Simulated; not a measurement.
# W under changes of volume

One of the cells (15.848 Å³/atom); the others are scaled copies at fixed shape and fractional positions:

```
CELL_PARAMETERS angstrom
-1.58234 1.58234 1.58234
1.58234 -1.58234 1.58234
1.58234 1.58234 -1.58234
ATOMIC_POSITIONS crystal
W 0.00000 0.00000 0.00000
```

```yaml
Program: an electronic-structure code
Functional: r2SCAN
Potentials_or_basis: all-electron LAPW, scalar-relativistic
Cutoff: 286 eV (chosen from the basis error)
Basis_error_allowed: 0.001 eV/atom
k_mesh: 12 × 12 × 12
Occupations: fermi-dirac, width 0.05 eV
Spin: no spin polarisation
```

```csv
volume (Å³/atom),energy over the lowest point (meV/atom),pressure (GPa)
14.897,?,?
15.214,34.02,15.8
15.531,10.00,8.4
15.848,0.00,1.6
16.165,2.90,-4.6
16.482,17.56,-10.2
16.798,42.87,-15.3
```

Question: What does the run at 14.897 Å³/atom give?

Answer: Energy over the lowest point 73.24 meV/atom; pressure 23.9 GPa.

Worked out: A Birch-Murnaghan fit of order 3 (a polynomial in V^(-2/3)) to the other rows has its minimum at 15.93 Å³/atom with B0 = V·E''(V) = 319 GPa and B' = 3.5. It gives 73.45 meV/atom at 14.897 Å³/atom, against the run's 73.24, and -dE/dV = 24.1 GPa, against 23.9.

Energies are extrapolated to zero smearing.

The runs don't all hold the same shells in valence.

Cost: 7 timed runs behind this (r2SCAN single point) took 11 to 13 s of wall time each (median 12 s), on one thread of Arm Neoverse V1. Launch command: `dft run input.yaml --threads 1 --pin off --max-ram 3072MiB --backend cpu --events-out ev --progress --plain --runs-dir out`. The hosts were shared, so the times are rough. The program was a development build.
